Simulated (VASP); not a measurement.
# NaHO (Cmcm) in VASP: single point with PBEsol

Aim: the single point of NaHO with PBEsol.

Everything below comes from runs of VASP 6.6.1. Logs are shortened: lines on timing, memory, paths and dates and some standing lists are left out, and cuts for length are marked.

## (1) Starting point

It takes space group Cmcm (No. 63, orthorhombic). Conventional cell: a = 3.369 Å, b = 10.903 Å, c = 3.353 Å, α = 90.00°, β = 90.00°, γ = 90.00°. Na (site symmetry m2m) is surrounded by 5 O at 2.28 to 2.40 Å. H (site symmetry m2m) has 1 O at 0.97 Å as nearest neighbours. O (site symmetry m2m) has 1 H at 0.97 Å as nearest neighbours.

The cell comes from a database or a generator and needn't be the stable form of this composition.

## (2) Single point, PBEsol

Input file INCAR:

```
  PREC = Accurate
  ENCUT = 520
  EDIFF = 1E-6
  ISMEAR = 0
  SIGMA = 0.1
  LREAL = False
  LASPH = True
  NELM = 80
  ALGO = Normal
  ISIF = 2
  LWAVE = False
  LCHARG = False
  GGA = PS
  NBANDS = 23
```

Input file KPOINTS:

```
Automatic mesh
0
Gamma
  6 6 6
```

Input file POSCAR:

```
NaHO
1.0
    1.6842936936     -5.4512584206      0.0000000000
    1.6842936936      5.4512584206      0.0000000000
    0.0000000000      0.0000000000      3.3531446000
Na H O
2 2 2
Direct
    0.3393110000      0.6606890000      0.2500000000
    0.6606890000      0.3393110000      0.7500000000
    0.0419563400      0.9580436600      0.2500000000
    0.9580436600      0.0419563400      0.7500000000
    0.8695256500      0.1304743500      0.7500000000
    0.1304743500      0.8695256500      0.2500000000
```

Potentials or basis: VASP PAW PBE potentials, release 64 (Na_pv, H, O).

Run with:

```sh
cat potpaw_PBE.64/Na_pv/POTCAR potpaw_PBE.64/H/POTCAR potpaw_PBE.64/O/POTCAR > POTCAR
mpirun -np 1 vasp_std > vasp.out
```

OUTCAR:

```text
PREC = Accurate
   ENCUT = 520
   EDIFF = 1E-6
   ISMEAR = 0
   LREAL = False
   LASPH = True
   NELM = 80
   ISIF = 2
   GGA = PS

 ion  position               nearest neighbor table
   1  0.339  0.661  0.250-   6 2.28
   2  0.661  0.339  0.750-   5 2.28
   3  0.042  0.958  0.250-   6 0.97
   4  0.958  0.042  0.750-   5 0.97
   5  0.870  0.130  0.750-   4 0.97   2 2.28
   6  0.130  0.870  0.250-   3 0.97   1 2.28

  LATTYP: Found a base centered orthorhombic cell.
 ALAT       =     3.3685873872
 B/A-ratio  =     3.2365248658
 C/A-ratio  =     0.9954156489

  Lattice vectors:

 A1 = (   1.6842936936,  -5.4512584206,   0.0000000000)
 A2 = (   1.6842936936,   5.4512584206,   0.0000000000)
 A3 = (   0.0000000000,   0.0000000000,   3.3531446000)

Analysis of symmetry for initial positions (statically):
=====================================================================
 Subroutine PRICEL returns:
 Original cell was already a primitive cell.

 Routine SETGRP: Setting up the symmetry group for a
 base centered orthorhombic supercell.

 Subroutine GETGRP returns: Found  8 space group operations
 (whereof  4 operations were pure point group operations)
 out of a pool of  8 trial point group operations.

The static configuration has the point symmetry C_2h.
 The point group associated with its full space group is D_2h.

Analysis of symmetry for dynamics (positions and initial velocities):
=====================================================================
 Subroutine PRICEL returns:
 Original cell was already a primitive cell.

 Routine SETGRP: Setting up the symmetry group for a
 base centered orthorhombic supercell.

 Subroutine GETGRP returns: Found  8 space group operations
 (whereof  4 operations were pure point group operations)
 out of a pool of  8 trial point group operations.

The dynamic configuration has the point symmetry C_2h.
 The point group associated with its full space group is D_2h.

 Subroutine INISYM returns: Found  8 space group operations
 (whereof  4 operations are pure point group operations),
 and found     1 'primitive' translations

----------------------------------------------------------------------------------------

                                     Primitive cell

  volume of cell :      61.5739

  direct lattice vectors                    reciprocal lattice vectors
     1.684293694 -5.451258421  0.000000000     0.296860341 -0.091721940  0.000000000
     1.684293694  5.451258421  0.000000000     0.296860341  0.091721940  0.000000000
     0.000000000  0.000000000  3.353144600     0.000000000  0.000000000  0.298227521

  length of vectors
     5.705529214  5.705529214  3.353144600     0.310707220  0.310707220  0.298227521

  position of ions in fractional coordinates (direct lattice)
     0.339311000  0.660689000  0.250000000
     0.660689000  0.339311000  0.750000000
     0.041956340  0.958043660  0.250000000
     0.958043660  0.041956340  0.750000000
     0.869525650  0.130474350  0.750000000
     0.130474350  0.869525650  0.250000000

  ion indices of the primitive-cell ions
   primitive index   ion index
                 1           1
                 2           2
                 3           3
                 4           4
                 5           5
                 6           6

----------------------------------------------------------------------------------------

 KPOINTS: Automatic mesh

Automatic generation of k-mesh.
 Grid dimensions read from file:
 generate k-points for:    6    6    6

 Generating k-lattice:

  Cartesian coordinates                     Fractional coordinates (reciprocal lattice)
     0.049476723 -0.015286990  0.000000000     0.166666667  0.000000000  0.000000000
     0.049476723  0.015286990  0.000000000     0.000000000  0.166666667  0.000000000
     0.000000000  0.000000000  0.049704587     0.000000000  0.000000000  0.166666667

  Length of vectors
     0.051784537  0.051784537  0.049704587

  Shift w.r.t. Gamma in fractional coordinates (k-lattice)
     0.000000000  0.000000000  0.000000000

 Subroutine IBZKPT returns following result:
 ===========================================

 Found     52 irreducible k-points:

 Following reciprocal coordinates:
            Coordinates               Weight
  0.000000  0.000000  0.000000      1.000000
  0.166667  0.000000  0.000000      4.000000
  0.333333  0.000000  0.000000      4.000000
  0.500000  0.000000  0.000000      2.000000
  0.166667  0.166667  0.000000      2.000000
  0.333333  0.166667  0.000000      4.000000
[... 16 lines left out ...]
  0.333333  0.333333  0.166667      4.000000
  0.500000  0.333333  0.166667      8.000000
 [... further k-points ...]
   k-points           NKPTS =     52   k-points in BZ     NKDIM =     52   number of bands    NBANDS=     23
   number of dos      NEDOS =    301   number of ions     NIONS =      6
   total plane-waves  NPLWV =  49392
   dimension x,y,z NGX =    42 NGY =   42 NGZ =   28
   dimension x,y,z NGXF=    84 NGYF=   84 NGZF=   56
   ions per type =               2   2   2
   NGX,Y,Z   is equivalent  to a cutoff of  12.24, 12.24, 13.88 a.u.
   NGXF,Y,Z  is equivalent  to a cutoff of  24.48, 24.48, 27.76 a.u.
 SYSTEM =  unknown system
   PREC   = accura    normal or accurate (medium, high low for compatibility)
   ISTART =      0    job   : 0-new  1-cont  2-samecut
   ICHARG =      2    charge: 1-file 2-atom 10-const
   ISPIN  =      1    spin polarized calculation?
   LNONCOLLINEAR =      F non collinear calculations
   LSORBIT =      F    spin-orbit coupling
   LASPH  =      T    aspherical Exc in radial PAW
   ENCUT  =  520.0 eV  38.22 Ry    6.18 a.u.  10.61 10.61  6.23*2*pi/ulx,y,z
   NELM   =     80;   NELMIN=  2; NELMDL= -5     # of ELM steps
   EDIFF  = 0.1E-05   stopping-criterion for ELM
   LREAL  =      F    real-space projection
   EDIFFG = 0.1E-04   stopping-criterion for IOM
   NSW    =      0    number of steps for IOM
   IBRION =     -1    ionic relax: 0-MD 1-quasi-New 2-CG
   NFREE  =      0    steps in history (QN), initial steepest desc. (CG)
   ISIF   =      2    stress and relaxation
   ISYM   =      2    0-nonsym 1-usesym 2-fastsym
   POTIM  = 0.5000    time-step for ionic-motion
   TEBEG  =    0.0;   TEEND  =   0.0 temperature during run
   PSTRESS=    0.0 pullay stress
   NELECT =      28.0000    total number of electrons
   NUPDOWN=      -1.0000    fix difference up-down
   EMIN   =  10.00;   EMAX   =-10.00  energy-range for DOS
   EFERMI =   0.00;   METHOD = LEGACY
   ISMEAR =     0;   SIGMA  =   0.10  broadening in eV -4-tet -1-fermi 0-gaus
   EFERMI_NEDOS =   21; number of points for ismear=-14 and -15
   IALGO  =     38    algorithm
   IMIX   =      4    mixing-type and parameters
     AMIX     =   0.40;   BMIX     =  1.00
     AMIX_MAG =   1.60;   BMIX_MAG =  1.00
  volume/ion in A,a.u.               =      10.26        69.25
  Fermi-wavevector in a.u.,A,eV,Ry     =   1.258912  2.378998 21.563306  1.584858
  Thomas-Fermi vector in A             =   2.392498
   LORBIT       =      0    0 simple, 1 ext, 2 COOP (PROOUT), +10 PAW based schemes
   GGA     = PS    functional components
   LHFCALC =     F    Hartree Fock is set to
   AEXX    =    0.0000 exact exchange contribution
   IVDW    =     0    specifies the selected vdW correction
   LEPSILON=     F    determine dielectric tensor
   LRPA    =     F    only Hartree local field effects (RPA)
 non-spin polarized calculation
 Gauss-broadening in eV      SIGMA  =   0.10
  energy-cutoff  :      520.00
  volume of cell :       61.57
 maximum number of plane-waves:      1676
   NGX = 21   NGY = 21   NGZ = 13

 number of electron      28.0000019 magnetization

 Free energy of the ion-electron system (eV)
  ---------------------------------------------------
  ext. energy  EPLUGINS =         0.00000000
  ---------------------------------------------------
  free energy    TOTEN  =       -27.80134225 eV

  energy without entropy =      -27.80134225  energy(sigma->0) =      -27.80134225

 E-fermi :   0.0648     XC(G=0):  -9.0425

 val. band max:       -0.4390249392   @ k =   0.0000   0.0000   0.0000
 cond. band min:       2.5773960906   @ k =   0.0000   0.0000   0.0000
 fundamental gap:      3.0164210298
 Fermi energy:         0.0648127966

 k-point     1 :       0.0000    0.0000    0.0000
  band No.  band energies     occupation
      1     -21.3101      2.00000
      2     -21.2338      2.00000
      3     -21.1570      2.00000
      4     -21.1540      2.00000
      5     -21.1005      2.00000
      6     -21.0951      2.00000
[... 15 lines left out ...]
     22      14.4250      0.00000
     23      14.9762      0.00000

 k-point     2 :       0.1667    0.0000    0.0000
  band No.  band energies     occupation
      1     -21.3081      2.00000
      2     -21.2626      2.00000
      3     -21.1570      2.00000
      4     -21.1475      2.00000
      5     -21.1337      2.00000
      6     -21.0965      2.00000
[... 15 lines left out ...]
     22      14.8979      0.00000
     23      15.4468      0.00000

 k-point     3 :       0.3333    0.0000    0.0000
  band No.  band energies     occupation
      1     -21.3190      2.00000
      2     -21.3156      2.00000
      3     -21.1777      2.00000
      4     -21.1641      2.00000
      5     -21.1317      2.00000
      6     -21.1023      2.00000
[... 15 lines left out ...]
     22      15.0599      0.00000
     23      16.1653      0.00000

 k-point     4 :       0.5000    0.0000    0.0000
  band No.  band energies     occupation
      1     -21.3409      2.00000
      2     -21.3356      2.00000
      3     -21.1777      2.00000
      4     -21.1775      2.00000
      5     -21.1153      2.00000
      6     -21.1138      2.00000
[... 15 lines left out ...]
     22      15.4048      0.00000
     23      16.2066      0.00000

 k-point     5 :       0.1667    0.1667    0.0000
  band No.  band energies     occupation
      1     -21.3210      2.00000
      2     -21.3098      2.00000
      3     -21.1819      2.00000
      4     -21.1625      2.00000
      5     -21.1321      2.00000
      6     -21.1019      2.00000
[... 15 lines left out ...]
     22      15.0081      0.00000
     23      16.0595      0.00000

 k-point     6 :       0.3333    0.1667    0.0000
  band No.  band energies     occupation
      1     -21.3453      2.00000
      2     -21.3308      2.00000
      3     -21.1828      2.00000
      4     -21.1729      2.00000
      5     -21.1153      2.00000
      6     -21.1138      2.00000
[... 15 lines left out ...]
     22      15.3652      0.00000
     23      16.3697      0.00000

 k-point     7 :       0.5000    0.1667    0.0000
  band No.  band energies     occupation
      1     -21.3267      2.00000
      2     -21.3145      2.00000
      3     -21.1703      2.00000
      4     -21.1676      2.00000
      5     -21.1309      2.00000
      6     -21.1031      2.00000
[... 353 lines left out ...]
     22      14.7333      0.00000
     23      15.7161      0.00000

 k-point    21 :      -0.3333    0.1667    0.1667
  band No.  band energies     occupation
      1     -21.3039      2.00000
      2     -21.2778      2.00000
      3     -21.1736      2.00000
      4     -21.1436      2.00000
      5     -21.1413      2.00000
      6     -21.1080      2.00000
[... 15 lines left out ...]
     22      15.2524      0.00000
     23      15.5147      0.00000

 k-point    22 :      -0.1667    0.1667    0.1667
  band No.  band energies     occupation
      1     -21.3063      2.00000
      2     -21.2650      2.00000
      3     -21.1563      2.00000
      4     -21.1510      2.00000
      5     -21.1274      2.00000
      6     -21.1014      2.00000
[... 15 lines left out ...]
     22      15.2297      0.00000
     23      16.0201      0.00000

 k-point    23 :       0.3333    0.3333    0.1667
  band No.  band energies     occupation
      1     -21.3141      2.00000
      2     -21.3059      2.00000
      3     -21.1834      2.00000
      4     -21.1705      2.00000
      5     -21.1355      2.00000
      6     -21.1147      2.00000
[... 15 lines left out ...]
     22      14.2740      0.00000
     23      15.8099      0.00000

 k-point    24 :       0.5000    0.3333    0.1667
  band No.  band energies     occupation
      1     -21.3010      2.00000
      2     -21.2883      2.00000
      3     -21.1737      2.00000
      4     -21.1413      2.00000
      5     -21.1399      2.00000
      6     -21.1082      2.00000
[... 15 lines left out ...]
     22      15.0968      0.00000
     23      15.6531      0.00000

 [... further k-points ...]
[... 5 lines left out ...]
  --------------------------------------------------------------------------------------
  -------------------------------------------------------------------------------------
  Total        0.4330333      1.3614537      0.3196784      0.0000000      0.0000000      0.0000000
  in kB       11.2676931     35.4255500      8.3181542      0.0000000      0.0000000      0.0000000
  external PRESSURE =      18.3371324 kB  Pullay stress =       0.0000000 kB

 VOLUME and BASIS-vectors are now :
 -----------------------------------------------------------------------------
  energy-cutoff  :      520.00
  volume of cell :       61.57
      direct lattice vectors                 reciprocal lattice vectors
     1.684293694 -5.451258421  0.000000000     0.296860341 -0.091721940  0.000000000
     1.684293694  5.451258421  0.000000000     0.296860341  0.091721940  0.000000000
     0.000000000  0.000000000  3.353144600     0.000000000  0.000000000  0.298227521

 POSITION                                       TOTAL-FORCE (eV/Angst)
 -----------------------------------------------------------------------------------
      1.68429      1.75191      0.83829         0.000000     -0.034974     -0.000000
      1.68429     -1.75191      2.51486         0.000000      0.034974     -0.000000
      1.68429      4.99383      0.83829         0.000000      0.593663     -0.000000
      1.68429     -4.99383      2.51486         0.000000     -0.593663     -0.000000
      1.68429     -4.02876      2.51486         0.000000      0.490830      0.000000
      1.68429      4.02876      0.83829         0.000000     -0.490830     -0.000000
 -----------------------------------------------------------------------------------
    total drift:                                0.000000     -0.000000     -0.000000

  FREE ENERGIE OF THE ION-ELECTRON SYSTEM (eV)
  ---------------------------------------------------
  free  energy   TOTEN  =       -27.8013422468 eV

  energy  without entropy=      -27.8013422468  energy(sigma->0) =      -27.80134225
```

Wall time 44 s (1 thread of Intel Xeon 6975P-C (Granite Rapids), shared host); peak memory 0.23 GiB.

Results:

```yaml
Free_energy: -27.8013 eV
Pressure: 1.8 GPa
Largest_force: 0.594 eV/Å
Band_gap_on_the_k_mesh: 3.02 eV, direct
```

Forces on the atoms (eV/Å):
```
Na   0.000 -0.035  0.000
Na   0.000  0.035  0.000
H    0.000  0.594  0.000
H    0.000 -0.594  0.000
O    0.000  0.491  0.000
O    0.000 -0.491  0.000
```

Levels at points of the mesh, in eV from the valence-band top:
| k point | band 11 | band 12 | band 13 | band 14 | band 15 | band 16 | band 17 | band 18 |
| --- | --- | --- | --- | --- | --- | --- | --- | --- |
| (0.00, 0.00, 0.00) | -0.48 | -0.26 | -0.20 | 0.00 | 3.02 | 8.70 | 8.89 | 11.04 |
| (0.50, 0.00, 0.00) | -1.92 | -1.38 | -0.38 | -0.10 | 6.25 | 6.75 | 9.32 | 10.28 |
| (0.50, 0.50, 0.00) | -0.42 | -0.33 | -0.17 | -0.04 | 4.18 | 6.62 | 10.18 | 10.41 |
| (0.00, 0.00, 0.50) | -1.77 | -1.77 | -0.22 | -0.22 | 6.68 | 6.68 | 9.78 | 9.78 |
| (0.50, 0.00, 0.50) | -1.41 | -1.41 | -1.04 | -1.04 | 8.46 | 8.46 | 8.67 | 8.67 |
| (0.50, 0.50, 0.50) | -1.44 | -1.44 | -0.22 | -0.22 | 6.37 | 6.37 | 9.76 | 9.76 |

Caveat: the PAW data sets were made with another functional, which shifts forces and pressure a little. A k mesh can miss the band edges.
